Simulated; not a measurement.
# Kick test of a cell of Mg2ZnO3

It was relaxed at this level from a Materials Project cell.

Method: DFT PBE, scalar-relativistic, plane waves, PAW. Plane waves to 420 eV, a k mesh through Γ of 12×12×4 on the computed 6-atom cell and Gaussian smearing (0.02 eV); no spin polarisation.

The cell below (6 atoms, space group P-3m1 (No. 164)) is relaxed within its symmetry.

```xyz
6
Lattice="3.0302 0.0000 0.0000 -1.5151 2.6242 0.0000 0.0000 0.0000 7.3955" Properties=species:S:1:pos:R:3 pbc="T T T"
Mg    0.0000    1.7495    4.9240
Mg    1.5151    0.8747    2.4715
Zn    0.0000    0.0000    0.0000
O     0.0000    1.7495    1.2755
O     1.5151    0.8747    6.1199
O     0.0000    0.0000    3.6977
```

For the test a repeat of it with 12 atoms (edges 3.03, 3.03, 14.79 Å) was strained at random (σ = 1.5 % a component), the atoms were moved at random (σ = 0.15 Å), and all was relaxed again on a coarse 6×6×1 mesh (in the run’s order of axes) with 0.10 eV smearing, with no symmetry imposed.

Question: Does it come back?

Answer: It returns, within 1 meV/atom of the unmoved cell on that mesh and with the same symmetry when read at 0.1 Å. So it is stable against the distortions that fit this cell and that this random move excites. Modes that don't fit the cell aren't tested.

Wall-clock times, where recorded: PBE single point (12 atoms), 3.6 s; PBE cell relaxation (2 runs, 6 to 12 atoms), 41 s to 3.2 min each. They ran on one thread of Intel Xeon at 2.7 GHz. This isn't a like-for-like benchmark. The hosts were shared with other jobs. The program was a development build.
